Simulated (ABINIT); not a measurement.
# NbRu (P4/mmm) in ABINIT: equation of state

Aim: energy against volume of NbRu in PBE, for its equilibrium volume and stiffness.

Program: ABINIT 10.8.3 (patched build). These are calculated values, not measurements. Logs are shortened: lines on timing, memory, paths and dates and some standing lists are left out, and cuts for length are marked. The log counts tension as positive stress, the text compression.

## 1. Starting point

The structure is tetragonal, space group P4/mmm (No. 123). The conventional cell has a = 3.000 Å, b = 3.000 Å, c = 3.380 Å, α = 90.00°, β = 90.00°, γ = 90.00°. Around Ru (site symmetry 4/mmm) lie 8 Nb at 2.71 Å and 4 Ru at 3.00 Å. Nb (site symmetry 4/mmm) has 8 Ru at 2.71 Å and 4 Nb at 3.00 Å as nearest neighbours.

## 2. Equation of state, PBE

Input file run.abi:

```
# Datasets: one volume each
ndtset 7
getwfk -1
scalecart1 3*0.9795861087
scalecart2 3*0.9864848297
scalecart3 3*0.9932883884
scalecart4 3*1.0000000000
scalecart5 3*1.0066227096
scalecart6 3*1.0131594038
scalecart7 3*1.0196128224

# Pseudopotentials
pp_dirpath "./"
pseudos "Ru.GGA_PBE-JTH.xml, Nb.GGA_PBE-JTH.xml"

# Structure
acell 5.6691783739 5.6691783739 6.3872743012
rprim
     1.0000000000     0.0000000000     0.0000000000
     0.0000000000     1.0000000000     0.0000000000
     0.0000000000     0.0000000000     1.0000000000
ntypat 2
znucl 44 41
natom 2
typat 1 2
xred
     0.5000000000     0.5000000000     0.5000000000
     0.0000000000     0.0000000000     0.0000000000

# Plane-wave basis
ecut 16.0
pawecutdg 32.0

# k points
kptopt 1
ngkpt 9 9 8
nshiftk 1
shiftk 0.0 0.0 0.0

# Exchange and correlation
ixc 11

# Bands and occupations
nband 19
occopt 3
tsmear 0.00183747

# SCF cycle
nstep 100
tolvrs 1.0e-9

# Output
iomode 3
prtwf 1
prtden 0
prteig 0
prtebands 0
enunit 2
```

Potentials or basis: JTH PAW PBE v2.0.

On the command line:

```sh
$ abinit run.abi > log 2>&1
```

run.abo:

```text
.Version 10.8.3 of ABINIT
 DATASET    1 : space group P4/m m m (#123); Bravais tP (primitive tetrag.)
================================================================================
 Values of the parameters that define the memory need for DATASET  1.
     intxc =       0    ionmov =       0      iscf =      17    lmnmax =      18
     lnmax =       6     mgfft =      24  mpssoang =       3    mqgrid =    3001
     natom =       2  nloc_mem =       2    nspden =       1   nspinor =       1
    nsppol =       1      nsym =      16    n1xccc =       1    ntypat =       2
    occopt =       3   xclevel =       2
       mpw =         614          nfft =        9600          nkpt =          75
 PAW method is used; the additional fine FFT grid is defined by:
   mgfftf=        32    nfftf =     28800
================================================================================
================================================================================
[... 71 lines left out ...]
 DATASET    7 : space group P4/m m m (#123); Bravais tP (primitive tetrag.)
================================================================================
 Values of the parameters that define the memory need for DATASET  7.
     intxc =       0    ionmov =       0      iscf =      17    lmnmax =      18
     lnmax =       6     mgfft =      24  mpssoang =       3    mqgrid =    3001
     natom =       2  nloc_mem =       2    nspden =       1   nspinor =       1
    nsppol =       1      nsym =      16    n1xccc =       1    ntypat =       2
    occopt =       3   xclevel =       2
       mpw =         684          nfft =       13824          nkpt =          75
 PAW method is used; the additional fine FFT grid is defined by:
   mgfftf=        36    nfftf =     32400
================================================================================
================================================================================

--------------------------------------------------------------------------------
------------- Echo of variables that govern the present computation ------------
--------------------------------------------------------------------------------
 -outvars: echo values of preprocessed input variables --------
            acell      5.6691783739E+00  5.6691783739E+00  6.3872743012E+00 Bohr
              amu      1.01070000E+02  9.29063800E+01
             ecut      1.60000000E+01 Hartree
           enunit           2
           getwfk          -1
                       outvar_i_n : Printing only first  50 k-points.
              ixc          11
           jdtset        1    2    3    4    5    6    7
                       outvar_i_n : Printing only first  50 k-points.
         kptrlatt        9    0    0      0    9    0      0    0    8
          kptrlen1     4.99810354E+01
          kptrlen2     5.03330262E+01
          kptrlen3     5.06801615E+01
          kptrlen4     5.10226054E+01
          kptrlen5     5.13605133E+01
          kptrlen6     5.16940324E+01
          kptrlen7     5.20233027E+01
            natom           2
            nband          19
           ndtset           7
            ngfft1         20      20      24
            ngfft2         24      24      24
            ngfft3         24      24      24
            ngfft4         24      24      24
            ngfft5         24      24      24
            ngfft6         24      24      24
            ngfft7         24      24      24
          ngfftdg1         30      30      32
          ngfftdg2         30      30      36
          ngfftdg3         30      30      36
          ngfftdg4         30      30      36
          ngfftdg5         30      30      36
          ngfftdg6         30      30      36
          ngfftdg7         30      30      36
             nkpt          75
            nstep         100
             nsym          16
           ntypat           2
                       prtocc : prtvol=0, do not print more k-points.
           occopt           3
        pawecutdg      3.20000000E+01 Hartree
         pawxcdev           0
           prtden           0
        prtebands           0
           prteig           0
            rprim1     9.7958610870E-01  0.0000000000E+00  0.0000000000E+00
                       0.0000000000E+00  9.7958610870E-01  0.0000000000E+00
                       0.0000000000E+00  0.0000000000E+00  9.7958610870E-01
            rprim2     9.8648482970E-01  0.0000000000E+00  0.0000000000E+00
                       0.0000000000E+00  9.8648482970E-01  0.0000000000E+00
                       0.0000000000E+00  0.0000000000E+00  9.8648482970E-01
            rprim3     9.9328838840E-01  0.0000000000E+00  0.0000000000E+00
                       0.0000000000E+00  9.9328838840E-01  0.0000000000E+00
                       0.0000000000E+00  0.0000000000E+00  9.9328838840E-01
            rprim4     1.0000000000E+00  0.0000000000E+00  0.0000000000E+00
                       0.0000000000E+00  1.0000000000E+00  0.0000000000E+00
                       0.0000000000E+00  0.0000000000E+00  1.0000000000E+00
            rprim5     1.0066227096E+00  0.0000000000E+00  0.0000000000E+00
                       0.0000000000E+00  1.0066227096E+00  0.0000000000E+00
                       0.0000000000E+00  0.0000000000E+00  1.0066227096E+00
            rprim6     1.0131594038E+00  0.0000000000E+00  0.0000000000E+00
                       0.0000000000E+00  1.0131594038E+00  0.0000000000E+00
                       0.0000000000E+00  0.0000000000E+00  1.0131594038E+00
            rprim7     1.0196128224E+00  0.0000000000E+00  0.0000000000E+00
                       0.0000000000E+00  1.0196128224E+00  0.0000000000E+00
                       0.0000000000E+00  0.0000000000E+00  1.0196128224E+00
          spgroup         123
           tolvrs      1.00000000E-09
           tsmear      1.83747000E-03 Hartree
            typat      1  2
           useylm           1
                       outvars : Printing only first  50 k-points.
           xangst1     1.4693791621E+00  1.4693791621E+00  1.6555005226E+00
                       0.0000000000E+00  0.0000000000E+00  0.0000000000E+00
           xangst2     1.4797272436E+00  1.4797272436E+00  1.6671593611E+00
                       0.0000000000E+00  0.0000000000E+00  0.0000000000E+00
           xangst3     1.4899325816E+00  1.4899325816E+00  1.6786573752E+00
                       0.0000000000E+00  0.0000000000E+00  0.0000000000E+00
           xangst4     1.4999999990E+00  1.4999999990E+00  1.6899999988E+00
                       0.0000000000E+00  0.0000000000E+00  0.0000000000E+00
           xangst5     1.5099340634E+00  1.5099340634E+00  1.7011923781E+00
                       0.0000000000E+00  0.0000000000E+00  0.0000000000E+00
           xangst6     1.5197391047E+00  1.5197391047E+00  1.7122393913E+00
                       0.0000000000E+00  0.0000000000E+00  0.0000000000E+00
           xangst7     1.5294192326E+00  1.5294192326E+00  1.7231456687E+00
                       0.0000000000E+00  0.0000000000E+00  0.0000000000E+00
            xcart1     2.7767241914E+00  2.7767241914E+00  3.1284425890E+00
                       0.0000000000E+00  0.0000000000E+00  0.0000000000E+00
            xcart2     2.7962792314E+00  2.7962792314E+00  3.1504746006E+00
                       0.0000000000E+00  0.0000000000E+00  0.0000000000E+00
            xcart3     2.8155645253E+00  2.8155645253E+00  3.1722026985E+00
                       0.0000000000E+00  0.0000000000E+00  0.0000000000E+00
            xcart4     2.8345891870E+00  2.8345891870E+00  3.1936371506E+00
                       0.0000000000E+00  0.0000000000E+00  0.0000000000E+00
            xcart5     2.8533618480E+00  2.8533618480E+00  3.2147876820E+00
                       0.0000000000E+00  0.0000000000E+00  0.0000000000E+00
            xcart6     2.8718906907E+00  2.8718906907E+00  3.2356635115E+00
                       0.0000000000E+00  0.0000000000E+00  0.0000000000E+00
            xcart7     2.8901834813E+00  2.8901834813E+00  3.2562733888E+00
                       0.0000000000E+00  0.0000000000E+00  0.0000000000E+00
             xred      5.0000000000E-01  5.0000000000E-01  5.0000000000E-01
                       0.0000000000E+00  0.0000000000E+00  0.0000000000E+00
            znucl       44.00000   41.00000

================================================================================

 chkinp: Checking input parameters for consistency, jdtset=   1.

 chkinp: Checking input parameters for consistency, jdtset=   2.
[... 40 lines left out ...]
 getcut: wavevector=  0.0000  0.0000  0.0000  ngfft=  30  30  32
         ecut(hartree)=     32.000   => boxcut(ratio)=   2.00841

--- Pseudopotential description ------------------------------------------------
- pspini: atom type   1  psp file is ./Ru.GGA_PBE-JTH.xml
 Pseudopotential format is: paw10
 basis_size (lnmax)=  6 (lmn_size= 18), orbitals=   0   0   1   1   2   2
 Spheres core radius: rc_sph= 2.21046734
 Shapefunction is SIN type: shapef(r)=[sin(pi*r/rshp)/(pi*r/rshp)]**2
 Radius for shape functions =  2.00219127
 Compensation charge density is not taken into account in XC energy/potential

- pspini: atom type   2  psp file is ./Nb.GGA_PBE-JTH.xml
 Pseudopotential format is: paw10
 basis_size (lnmax)=  6 (lmn_size= 18), orbitals=   0   0   1   1   2   2
 Spheres core radius: rc_sph= 2.22094190
 Shapefunction is BESSEL type: shapef(r,l)=aa(1,l)*jl(q(1,l)*r)+aa(2,l)*jl(q(2,l)*r)
 Radius for shape functions =  1.90969629
 Compensation charge density is not taken into account in XC energy/potential

   1.38674105E+03                                ecore*ucvol(ha*bohr**3)
--------------------------------------------------------------------------------

[... 1331 lines left out ...]
-Cartesian components of stress tensor (GPa)         [Pressure= -2.3387E+00 GPa]
- sigma(1 1)=  1.54943314E+00  sigma(3 2)=  0.00000000E+00
- sigma(2 2)=  1.54943314E+00  sigma(3 1)=  0.00000000E+00
- sigma(3 3)=  3.91729137E+00  sigma(2 1)=  0.00000000E+00

== END DATASET(S) ==============================================================
================================================================================

 -outvars: echo values of variables after computation  --------
            acell      5.6691783739E+00  5.6691783739E+00  6.3872743012E+00 Bohr
           etotal1    -1.5322604357E+02
           etotal2    -1.5323011179E+02
           etotal3    -1.5323320085E+02
           etotal4    -1.5323540745E+02
           etotal5    -1.5323681700E+02
           etotal6    -1.5323750516E+02
           etotal7    -1.5323753392E+02
            fcart1    -0.0000000000E+00 -0.0000000000E+00 -0.0000000000E+00
                      -0.0000000000E+00 -0.0000000000E+00 -0.0000000000E+00
            fcart2    -0.0000000000E+00 -0.0000000000E+00 -0.0000000000E+00
                      -0.0000000000E+00 -0.0000000000E+00 -0.0000000000E+00
            fcart3    -0.0000000000E+00 -0.0000000000E+00 -0.0000000000E+00
                      -0.0000000000E+00 -0.0000000000E+00 -0.0000000000E+00
            fcart4    -0.0000000000E+00 -0.0000000000E+00 -0.0000000000E+00
                      -0.0000000000E+00 -0.0000000000E+00 -0.0000000000E+00
            fcart5    -0.0000000000E+00 -0.0000000000E+00 -0.0000000000E+00
                      -0.0000000000E+00 -0.0000000000E+00 -0.0000000000E+00
[... 38 lines left out ...]
                       0.0000000000E+00  0.0000000000E+00  0.0000000000E+00
           xangst1     1.4693791621E+00  1.4693791621E+00  1.6555005226E+00
                       0.0000000000E+00  0.0000000000E+00  0.0000000000E+00
           xangst2     1.4797272436E+00  1.4797272436E+00  1.6671593611E+00
                       0.0000000000E+00  0.0000000000E+00  0.0000000000E+00
           xangst3     1.4899325816E+00  1.4899325816E+00  1.6786573752E+00
                       0.0000000000E+00  0.0000000000E+00  0.0000000000E+00
           xangst4     1.4999999990E+00  1.4999999990E+00  1.6899999988E+00
                       0.0000000000E+00  0.0000000000E+00  0.0000000000E+00
           xangst5     1.5099340634E+00  1.5099340634E+00  1.7011923781E+00
                       0.0000000000E+00  0.0000000000E+00  0.0000000000E+00
           xangst6     1.5197391047E+00  1.5197391047E+00  1.7122393913E+00
                       0.0000000000E+00  0.0000000000E+00  0.0000000000E+00
           xangst7     1.5294192326E+00  1.5294192326E+00  1.7231456687E+00
                       0.0000000000E+00  0.0000000000E+00  0.0000000000E+00
             xred      5.0000000000E-01  5.0000000000E-01  5.0000000000E-01
                       0.0000000000E+00  0.0000000000E+00  0.0000000000E+00
 Calculation completed.
```

Wall time 5.4 min (1 thread of Arm Neoverse N1, shared host); peak memory 0.15 GiB.

What came out:

| Item | Value |
| --- | --- |
| Equilibrium volume | 15.98 Å³/atom |
| Bulk modulus at fixed shape and positions | 233 GPa |
| Pressure derivative of the bulk modulus | 4.2 |

Energy against volume, from the lowest point:
| volume (Å³/atom) | energy (meV/atom) |
| --- | --- |
| 14.297 | 156.33 |
| 14.602 | 100.98 |
| 14.906 | 58.95 |
| 15.210 | 28.93 |
| 15.514 | 9.75 |
| 15.818 | 0.39 |
| 16.123 | 0.00 |

Caveat: pressures at fixed basis lie under the slope of the energies; the cell was scaled at fixed shape and fractional positions, which overstates the stiffness of a crystal with free parameters, most of all of layers and chains.
